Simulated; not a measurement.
BaH2 with Mn replacing Ba — gradients and hyperfine constants around a point defect

Defect: Mn replacing Ba, cell charge +1, 24 atoms; a supercell of BaH2 (space group Pnma) built from an entry of the Crystallography Open Database (COD), with the ions relaxed around the defect (PBE).

Space group Cm (No. 8); a = 13.5840, b = 8.3360, c = 10.3865 Å, β = 130.84°.

```
site  Wyckoff  site symmetry       x       y       z
  Mn       2a              m  0.9757  0.5000  0.0102
 Ba2       2a              m  0.5692  0.5000  0.1428
 Ba3       4b              1  0.8065  0.2580  0.6141
 Ba5       2a              m  0.4583  0.0000  0.3830
 Ba6       2a              m  0.3922  0.5000  0.3490
 Ba7       4b              1  0.7004  0.2600  0.8902
  H9       2a              m  0.0082  0.0000  0.8124
 H10       2a              m  0.0124  0.5000  0.8808
 H11       4b              1  0.5553  0.3052  0.3596
 H13       2a              m  0.7146  0.0000  0.6934
 H14       2a              m  0.7662  0.5000  0.7592
 H15       4b              1  0.2545  0.1960  0.1779
 H17       2a              m  0.8813  0.5000  0.0635
 H18       2a              m  0.3278  0.5000  0.0509
 H19       4b              1  0.4786  0.2524  0.5773
 H21       2a              m  0.1273  0.5000  0.2364
 H22       2a              m  0.7911  0.5000  0.4494
 H23       4b              1  0.9425  0.3006  0.9654
```

One atom of each set is listed; the run and its k-mesh use a cell of 24 atoms with edges of 8.89, 10.39, 7.97 Å.

The numbers come from a DFT calculation (PBE, plane waves and PAW, scalar-relativistic, collinear spin, 420 eV cutoff, Γ-centred 3×3×3 k-points, Fermi–Dirac smearing 0.01 eV, cell charge +1). Start moments as typed (μB): 4 on each Mn, none on the rest.

Conventions: |V_zz| ≥ |V_yy| ≥ |V_xx|, η = (V_xx − V_yy)/V_zz, C_Q = eQV_zz/h.

Moments used: Q(55Mn) = 330.0 mb; Q(2H) = 2.858 mb; Q(137Ba) = 236.0 mb.

A_iso = (2μ₀/3) g_e μB g_N μN ρ_s(0)/(2S h), the Fermi-contact part, from the all-electron spin density at the nucleus; none is given for heavy atoms that carry spin.

The last gradient column comes from a run on the pure host: its own cell of 12 atoms at the same lattice, PBE, 4×7×4 k-points, ions relaxed with PBE. Small differences can come from the two k-meshes.

Q: List the sites by distance from the defect with their parameters.

A: The cell carries 4 unpaired electrons (S = 2).

```csv
site,atoms alike,distance (Å),V_zz (10²¹ V/m²),η,C_Q (MHz),V_zz (η) in the pure host,m (μB),A_iso (MHz)
Mn,1,0.00,-2.29,0.27,-18.2,Ba 5.16 (0.81),2.78,-82.8 (55Mn)
H17,1,1.70,0.69,0.06,0.048,0.056 (0.56),-0.02,-23.2 (1H)
H23,2,1.71,0.69,0.07,0.048,0.056 (0.56),-0.02,-25.4 (1H)
H10,1,1.71,0.66,0.02,0.046,-0.026 (0.38),-0.03,-29.6 (1H)
H21,1,1.85,0.42,0.20,0.029,0.056 (0.56),0.01,-5.8 (1H)
H14,1,2.28,-0.13,0.10,-0.009,-0.026 (0.38),0.03,10.3 (1H)
Ba7,2,3.67,-11.27,0.51,-64.3,5.16 (0.81),0.00,-1.1 (137Ba)
Ba3,2,3.73,10.83,0.33,61.8,5.16 (0.81),0.01,2.0 (137Ba)
H15,2,3.90,0.086,0.72,0.006,-0.026 (0.38),0.01,2.0 (1H)
Ba2,1,4.31,6.13,0.76,35.0,5.16 (0.81),0.00,1.2 (137Ba)
H13,1,5.05,0.034,0.76,0.002,-0.026 (0.38),0.00,0.2 (1H)
```

The nearest sites are listed, then the nearest (where missing) and the farthest of each element: 11 of 18 sites, with |V_zz| up to 4.60 on the others.

Against the pure host, among the host's own atoms, the gradient tensor moves most on Ba3 at 3.73 Å, by 13.71 along its most changed direction (V_zz from 5.16 to 10.83, now along another axis); on H13, the farthest listed (5.05 Å), it moves by 0.02. On H17, H23, Ba7, Ba3 and Ba2 the largest value lies along another axis than in the host, so the two V_zz can't be compared directly.

The impurity has 5 H at 1.70–1.85 Å. It stands 0.9 Å off the host's site.

The defect repeats with the cell of 24 atoms, so it feels its images. Ba2 and H13 lie about as near to a second image as to the first, so V_zz and η there (zeros too) aren't those beside a lone defect. The relaxation keeps the site symmetry m of the start, so the impurity can move only within its mirror plane; a start off the site could end lower. A uniform background compensates the cell's charge. Without spin–orbit coupling (the program notes it for Ba) the gradients can shift by some per cent, and by up to a factor of two as the program warns. With a gap of 0.6 eV on this mesh, small gradients can still move by 0.1 × 10²¹ V/m² or more as the k-mesh gets denser. Semilocal functionals spread defect spins too far and underestimate core polarisation. Measured constants also hold orbital terms, which on transition-metal ions can be as large as the contact part and opposite in sign. On Mn A_iso is a small difference of large parts, and can be wrong severalfold and even in sign.

The relaxation (19 steps) took 27 min of wall time (27 min of CPU time) and 1.2 GiB at its peak, on 1 thread of Arm Neoverse V2 (aarch64; 8 cores open to the job, memory cap 3.0 GiB, no GPU), a shared host with a load of 0.7 a core.
